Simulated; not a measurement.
The cell is AlBiO₃ (R3c) from a database of computed structures; cell and atoms were relaxed with r2SCAN. Space group R3c (No. 161), trigonal; a = 5.372 Å, c = 13.357 Å in the conventional setting, 11.13 Å³ an atom. Al has 6 O at 1.87–1.98 Å; Bi has 6 O at 2.29–2.54 Å; O has 2 Al at 1.87–1.98 Å and 2 Bi at 2.29–2.54 Å.

```cif
data_structure
_symmetry_space_group_name_H-M 'P 1'
_symmetry_Int_Tables_number 1
_cell_length_a 5.4261
_cell_length_b 5.4261
_cell_length_c 5.4261
_cell_angle_alpha 59.346
_cell_angle_beta 59.346
_cell_angle_gamma 59.346
_cell_volume 111.28
loop_
_atom_site_label
_atom_site_type_symbol
_atom_site_fract_x
_atom_site_fract_y
_atom_site_fract_z
_atom_site_occupancy
Al1 Al 0.27843 0.27843 0.27843 1
Al2 Al 0.77843 0.77843 0.77843 1
Bi1 Bi 0.00256 0.00256 0.00256 1
Bi2 Bi 0.50256 0.50256 0.50256 1
O1 O 0.55200 0.07232 0.99820 1
O2 O 0.05200 0.49820 0.57232 1
O3 O 0.99820 0.55200 0.07232 1
O4 O 0.49820 0.57232 0.05200 1
O5 O 0.57232 0.05200 0.49820 1
O6 O 0.07232 0.99820 0.55200 1
```

3 runs of a PAW code on this cell differ in the functional (and in the settings that go with it). Levels are in eV from each run's valence top; v1 is the last filled band, c1 the first empty one.

Run A, mean stress -1.6 GPa (compression positive):
```tsv
point	v4	v3	v2	v1	c1	c2
Γ	-1.21	-0.46	-0.46	-0.22	7.61	7.61
T	-1.17	-1.17	-0.30	-0.30	5.09	5.09
H₂	-1.22	-1.22	-0.27	-0.27	5.34	5.34
```

Run B, mean stress 0.0 GPa (compression positive):
```tsv
point	v4	v3	v2	v1	c1	c2
Γ	-1.07	-0.36	-0.36	-0.10	6.73	6.73
T	-1.03	-1.03	-0.27	-0.27	4.35	4.35
H₂	-1.07	-1.07	-0.33	-0.33	4.58	4.58
```

Run C, mean stress -1.6 GPa (compression positive):
```tsv
point	v4	v3	v2	v1	c1	c2
Γ	-1.25	-0.49	-0.49	-0.26	8.35	8.35
T	-1.20	-1.20	-0.32	-0.32	5.79	5.79
H₂	-1.25	-1.25	-0.27	-0.27	6.05	6.05
```

**Question.** Match the runs to r2SCAN, HSE06, PBE0.

**Answer.** A is HSE06, B is r2SCAN, C is PBE0. In order of the gap: r2SCAN 3.45, HSE06 4.14, PBE0 4.83 eV. The stress vanishes for r2SCAN, which relaxed the cell.

(Simulation; spin polarisation is off.)

Spin-orbit coupling is left out; in compounds of Pb, Bi, Tl or Hg it can lower a gap by up to about 1 eV, split its edges or invert the bands.

The program warns that its thresholds are loose for a hybrid's stress.

The meshes of the hybrids are coarse, so their gaps aren't converged to the digits shown.

Wall times with 10 atoms in the input: PBE band structure, 17 s; r2SCAN single point, 25 s; PBE relaxation, 84 s; r2SCAN relaxation, 2.5 min; PBE0 single point, 5.4 min; HSE06 single point, 6.3 min. They ran on 4 threads of Intel Xeon at 2.5 GHz (Skylake/Cascade Lake). Launch command: `dft run input.yaml --threads 4 --pin off --max-ram 6451MiB --backend cpu --events-out ev --progress --plain --runs-dir out`. This isn't a like-for-like benchmark. The hosts were shared, and the program was a development build.
